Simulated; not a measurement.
**V and its substituted relatives**

Method: DFT PBE, scalar-relativistic, plane waves, PAW. (420 eV cutoff, 20×20×20 k-mesh, Gaussian smearing of 0.10 eV, no spin polarisation)

The relaxed crystal:

```cif
data_structure
_symmetry_space_group_name_H-M 'Im-3m'
_symmetry_Int_Tables_number 229
_cell_length_a 2.9972
_cell_length_b 2.9972
_cell_length_c 2.9972
_cell_angle_alpha 90.000
_cell_angle_beta 90.000
_cell_angle_gamma 90.000
_cell_volume 26.92
loop_
_atom_site_label
_atom_site_type_symbol
_atom_site_symmetry_multiplicity
_atom_site_Wyckoff_symbol
_atom_site_fract_x
_atom_site_fract_y
_atom_site_fract_z
_atom_site_occupancy
V1 V 2 a 0.00000 0.00000 0.00000 1
```

Each substitution replaces an element on all its sites; cell and atoms are then relaxed within the symmetry of the start. The crystals needn't be the stable forms of their compositions. Lengths are those of the primitive cell. Mesh and smearing follow each crystal's size and gap, and all runs are without spin polarisation.

Energies of formation count from the elements' standard states in the same functional (gases as molecules, bromine and mercury as crystals, carbon as graphite, phosphorus as black phosphorus), at zero temperature and without zero-point motion.

Spin-orbit coupling is left out, which matters for the bands and energies of heavy elements.

```
formula V (Å³/atom) a (Å) b (Å) c (Å) gap (eV) space group  ΔH_f (eV/atom)
      V        13.46  2.596  2.596  2.596     metal Im-3m (229)           0.000
```

(1) One substitution gave 18.15 Å³/atom, a metal and a formation energy of 0.002 eV/atom. Which?
A. V→Cr
B. V→Sc
C. V→Nb
D. V→In
E. V→W
F. V→Ga

## Answers

(1) C. Nb.

Time and hardware: 14 of the runs behind this needed 3.5 to 31 s of wall time each (median 4.7 s), on one thread of Arm Neoverse V2 or Intel Xeon 6975P-C (Granite Rapids), where recorded. Some hosts were shared, and the program was a development build.
